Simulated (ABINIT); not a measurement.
# YI (P-3m1) in ABINIT: notebook

Aim: see how the results for YI move with the level of theory and the settings. Levels: LDA, PBEsol. Tasks: single point.

Everything below comes from runs of ABINIT 10.8.3 (patched build). Logs are shortened: lines on timing, memory, paths and dates and some standing lists are left out, and cuts for length are marked. The log counts tension as positive stress, the text compression.

### 1 The crystal as given

The structure is trigonal, space group P-3m1 (No. 164). The conventional cell has a = 3.956 Å, b = 3.956 Å, c = 11.079 Å, α = 90.00°, β = 90.00°, γ = 120.00°. Around I (site symmetry 3m) lie 3 Y at 3.13 Å. Around Y (site symmetry 3m) lie 3 I at 3.13 Å.

The cell comes from a database or a generator and needn't be the stable form of this composition.

### 2 Single point, LDA (cell squeezed)

run.abi

```
# Pseudopotentials
pp_dirpath "./"
pseudos "I.upf, Y.upf"

# Structure
acell 3.8475356962 3.8475356961 10.775774558 Angstrom
rprim
     1.0000000000     0.0000000000     0.0000000000
    -0.5000000000     0.8660254038     0.0000000000
     0.0000000000     0.0000000000     1.0000000000
ntypat 2
znucl 53 39
natom 4
typat 1 1 2 2
xred
     0.6666666667     0.3333333333     0.1800250000
     0.3333333333     0.6666666667     0.8199750000
     0.3333333333     0.6666666667     0.3732730000
     0.6666666667     0.3333333333     0.6267270000
chkprim 0
chksymtnons 0
tolsym 1.0e-6

# Plane-wave basis
ecut 34.0

# k points
kptopt 1
ngkpt 6 6 2
nshiftk 1
shiftk 0.0 0.0 0.0

# Exchange and correlation
ixc 7

# Bands and occupations
nband 34
occopt 3
tsmear 0.05 eV

# SCF cycle
nstep 100
tolvrs 1.0e-10

# Output
iomode 3
prtwf 0
prteig 0
prtebands 0
prtden 1
prtvha 1
prtvclmb 1
prtpot 1
prtelf 1
```

Potentials or basis: PseudoDojo NC SR LDA v0.4 stringent.

Started as:

```bash
$ abinit run.abi > log 2>&1
```

run.abo:

```text
.Version 10.8.3 of ABINIT
 Symmetries : space group P-3 m 1 (#164); Bravais hP (primitive hexag.)
================================================================================
 Values of the parameters that define the memory need of the present run
     intxc =       0    ionmov =       0      iscf =       7    lmnmax =       6
     lnmax =       6     mgfft =     108  mpssoang =       3    mqgrid =    5346
     natom =       4  nloc_mem =       1    nspden =       1   nspinor =       1
    nsppol =       1      nsym =      12    n1xccc =    2501    ntypat =       2
    occopt =       3   xclevel =       1
       mpw =        8865          nfft =      172800          nkpt =          14
================================================================================
================================================================================

--------------------------------------------------------------------------------
------------- Echo of variables that govern the present computation ------------
--------------------------------------------------------------------------------
 -outvars: echo values of preprocessed input variables --------
            acell      7.2707887255E+00  7.2707887253E+00  2.0363262709E+01 Bohr
              amu      1.26904470E+02  8.89058500E+01
          chkprim           0
      chksymtnons           0
             ecut      3.40000000E+01 Hartree
              ixc           7
         kptrlatt        6    0    0      0    6    0      0    0    2
          kptrlen      4.07265254E+01
            natom           4
            nband          34
            ngfft          40      40     108
             nkpt          14
            nstep         100
             nsym          12
           ntypat           2
           occopt           3
        prtebands           0
           prteig           0
           prtelf           1
           prtpot           1
         prtvclmb           1
           prtvha           1
            prtwf           0
            rprim      1.0000000000E+00  0.0000000000E+00  0.0000000000E+00
                      -5.0000000000E-01  8.6602540380E-01  0.0000000000E+00
                       0.0000000000E+00  0.0000000000E+00  1.0000000000E+00
          spgroup         164
           tolsym      1.00000000E-06
           tolvrs      1.00000000E-10
           tsmear      1.83746611E-03 Hartree
            typat      1  1  2  2
           xangst      1.9237678481E+00  1.1106878849E+00  1.9399088148E+00
                       3.3332831787E-11  2.2213757699E+00  8.8358657432E+00
                       3.3332831787E-11  2.2213757699E+00  4.0223056966E+00
                       1.9237678481E+00  1.1106878849E+00  6.7534688614E+00
            xcart      3.6353943628E+00  2.0988959139E+00  3.6658963692E+00
                       6.2989923078E-11  4.1977918278E+00  1.6697366340E+01
                       6.2989923078E-11  4.1977918278E+00  7.6010561612E+00
                       3.6353943628E+00  2.0988959139E+00  1.2762206548E+01
[... 153 lines left out ...]
    1      0.00000000000000     0.00000000000000    -0.00236869895521
    2      0.00000000000000    -0.00000000000000     0.00236869895521
    3     -0.00000000000000     0.00000000000000    -0.00251032340950
    4     -0.00000000000000     0.00000000000000     0.00251032340950
 frms,max,avg= 1.4090457E-03 2.5103234E-03   0.000E+00  0.000E+00  0.000E+00 h/b

 cartesian forces (eV/Angstrom) at end:
    1      0.00000000000000     0.00000000000000    -0.12180339758826
    2      0.00000000000000    -0.00000000000000     0.12180339758826
    3     -0.00000000000000     0.00000000000000    -0.12908601983811
    4     -0.00000000000000     0.00000000000000     0.12908601983811
 frms,max,avg= 7.2456042E-02 1.2908602E-01   0.000E+00  0.000E+00  0.000E+00 e/A
 length scales=  7.270788725472  7.270788725283 20.363262709145 bohr
              =  3.847535696200  3.847535696100 10.775774558000 angstroms
 Fermi (or HOMO) energy (hartree) =   0.19832   Average Vxc (hartree)=  -0.35464
 Eigenvalues (hartree) for nkpt=  14  k points:
 kpt#   1, nband= 34, wtk=  0.01389, kpt=  0.0000  0.0000  0.0000 (reduced coord)
  -1.47938   -1.47937   -1.47930   -1.47930   -1.47929   -1.47929   -1.47854   -1.47854
  -1.47853   -1.47853   -1.37195   -1.37049   -0.64436   -0.63517   -0.63517   -0.63394
  -0.63301   -0.63301   -0.31874   -0.31381    0.00383    0.04229    0.12885    0.12885
   0.12888    0.12925    0.12925    0.19308    0.25235    0.25235    0.25540    0.26723
   0.26723    0.32201
      occupation numbers for kpt#   1
   2.00000    2.00000    2.00000    2.00000    2.00000    2.00000    2.00000    2.00000
   2.00000    2.00000    2.00000    2.00000    2.00000    2.00000    2.00000    2.00000
   2.00000    2.00000    2.00000    2.00000    2.00000    2.00000    2.00000    2.00000
   2.00000    2.00000    2.00000    1.89106    0.00000    0.00000    0.00000    0.00000
   0.00000    0.00000
 prteigrs : prtvol=0 or 1, do not print more k-points.

--- !EnergyTerms
iteration_state     : {dtset: 1, }
comment             : Components of total free energy in Hartree
kinetic             :  1.44889167639535E+02
hartree             :  8.24607839223704E+01
xc                  : -7.62981611161292E+01
Ewald energy        : -1.81816237211356E+02
psp_core            :  6.92045096229948E+00
local_psp           : -2.48424024027379E+02
non_local_psp       : -5.74738548454465E+01
internal            : -3.29741874676106E+02
'-kT*entropy'       : -2.16434083706264E-03
total_energy        : -3.29744039016943E+02
total_energy_eV     : -8.97279240799986E+03
band_energy         : -4.24724187220515E+01
...

 Cartesian components of stress tensor (hartree/bohr^3)
  sigma(1 1)=  2.54300805E-05  sigma(3 2)=  0.00000000E+00
  sigma(2 2)=  2.54300806E-05  sigma(3 1)=  0.00000000E+00
  sigma(3 3)=  4.30276976E-06  sigma(2 1)= -1.11772362E-13

-Cartesian components of stress tensor (GPa)         [Pressure= -5.4098E-01 GPa]
- sigma(1 1)=  7.48178800E-01  sigma(3 2)=  0.00000000E+00
- sigma(2 2)=  7.48178803E-01  sigma(3 1)=  0.00000000E+00
- sigma(3 3)=  1.26591857E-01  sigma(2 1)= -3.28845643E-09

== END DATASET(S) ==============================================================
================================================================================

 -outvars: echo values of variables after computation  --------
            acell      7.2707887255E+00  7.2707887253E+00  2.0363262709E+01 Bohr
           etotal     -3.2974403902E+02
            fcart      4.1084308831E-29  2.6359308459E-28 -2.3686989552E-03
                       7.1174225158E-29 -5.0212979233E-28  2.3686989552E-03
                      -3.5297786461E-29  2.3285726231E-28 -2.5103234095E-03
                      -7.6960747529E-29  5.6794454234E-30  2.5103234095E-03
            rprim      1.0000000000E+00  0.0000000000E+00  0.0000000000E+00
                      -5.0000000000E-01  8.6602540380E-01  0.0000000000E+00
                       0.0000000000E+00  0.0000000000E+00  1.0000000000E+00
           strten      2.5430080524E-05  2.5430080644E-05  4.3027697644E-06
                       0.0000000000E+00  0.0000000000E+00 -1.1177236228E-13
           xangst      1.9237678481E+00  1.1106878849E+00  1.9399088148E+00
                       3.3332831787E-11  2.2213757699E+00  8.8358657432E+00
                       3.3332831787E-11  2.2213757699E+00  4.0223056966E+00
                       1.9237678481E+00  1.1106878849E+00  6.7534688614E+00
             xred      6.6666666667E-01  3.3333333333E-01  1.8002500000E-01
                       3.3333333333E-01  6.6666666667E-01  8.1997500000E-01
                       3.3333333333E-01  6.6666666667E-01  3.7327300000E-01
                       6.6666666667E-01  3.3333333333E-01  6.2672700000E-01
 Calculation completed.
```

Run time: 1.7 min. Hardware: 1 thread of AMD EPYC 9R45 (Zen 5), shared host; peak memory 0.15 GiB.

Results:

```yaml
Free_energy: -8972.7924 eV
Pressure: -0.5 GPa
Largest_force: 0.129 eV/Å
Band_gap_on_the_k_mesh: none (metal or under the smearing width)
Valence_electrons_inside_the_program's_atomic_spheres: I 12.78; Y 7.48
```

Forces on the atoms (eV/Å):
```
I    0.000  0.000 -0.122
I    0.000  0.000  0.122
Y    0.000  0.000 -0.129
Y    0.000  0.000  0.129
```

Levels at points of the mesh, in eV from the Fermi level:
| k point | band 24 | band 25 | band 26 | band 27 | band 28 | band 29 | band 30 | band 31 | band 32 | band 33 |
| --- | --- | --- | --- | --- | --- | --- | --- | --- | --- | --- |
| (0.00, 0.00, 0.00) | -1.89 | -1.89 | -1.88 | -1.88 | -0.14 | 1.47 | 1.47 | 1.55 | 1.87 | 1.87 |
| (0.50, 0.00, 0.00) | -3.60 | -2.76 | -2.62 | -0.57 | -0.44 | -0.41 | 1.18 | 2.13 | 3.32 | 3.50 |
| (0.00, 0.00, 0.50) | -1.93 | -1.83 | -1.83 | -1.30 | -0.63 | 1.48 | 1.48 | 1.64 | 1.85 | 1.85 |
| (0.50, 0.00, 0.50) | -3.56 | -2.72 | -2.66 | -0.60 | -0.50 | -0.40 | 1.17 | 2.18 | 3.02 | 3.69 |

The run has no spin-orbit coupling, so splittings on I are missing.

### 3 Single point, PBEsol

run.abi

```
pp_dirpath "./"
pseudos "I.upf, Y.upf"

acell 3*1.0
rprim
     7.4757066136     0.0000000000     0.0000000000
    -3.7378533069     6.4741518386     0.0000000000
     0.0000000000     0.0000000000    20.9371752444
ntypat 2
znucl 53 39
natom 4
typat 1 1 2 2
xred
     0.6666666667     0.3333333333     0.1800250000
     0.3333333333     0.6666666667     0.8199750000
     0.3333333333     0.6666666667     0.3732730000
     0.6666666667     0.3333333333     0.6267270000

ecut 34.0

kptopt 1
ngkpt 6 6 2
nshiftk 1
shiftk 0.0 0.0 0.0

ixc -116133

nband 34
occopt 3
tsmear 0.05 eV

nstep 100
tolvrs 1.0e-10

iomode 3
prtwf 0
prtden 0
prteig 0
prtebands 0
```

Potentials or basis: PseudoDojo NC SR PBEsol v0.4 stringent.

Started as:

```bash
$ abinit run.abi > log 2>&1
```

Wall time 2.2 min (1 thread of Intel Xeon 6975P-C (Granite Rapids), shared host); peak memory 0.17 GiB.

The run converged. Its results:

- Free energy: -8972.7161 eV
- Pressure: -2.1 GPa
- Largest force: 0.246 eV/Å
- Band gap on the k mesh: none (metal or under the smearing width)
- Valence electrons inside the program's atomic spheres: I 12.76; Y 7.45

Forces on the atoms (eV/Å):
```
I    0.000  0.000  0.246
I    0.000  0.000 -0.246
Y    0.000  0.000 -0.246
Y    0.000  0.000  0.246
```

Stress tensor (GPa, compression positive):
```
-2.24  0.00  0.00
 0.00 -2.24  0.00
 0.00  0.00 -1.87
```

Levels at points of the mesh, in eV from the Fermi level:
```tsv
k point	band 26	band 27	band 28	band 29	band 30	band 31
(0.00, 0.00, 0.00)	-1.97	-1.94	-0.16	1.41	1.41	1.51
(0.50, 0.00, 0.00)	-2.63	-0.60	-0.45	-0.35	1.10	1.97
(0.00, 0.00, 0.50)	-1.93	-1.46	-0.56	1.42	1.42	1.56
(0.50, 0.00, 0.50)	-2.66	-0.59	-0.56	-0.31	1.09	2.01
```

Caveat: this functional lacks dispersion, which binds the layers, so the pressure and a relaxed spacing across them are unreliable. The run has no spin-orbit coupling, so splittings on I are missing.
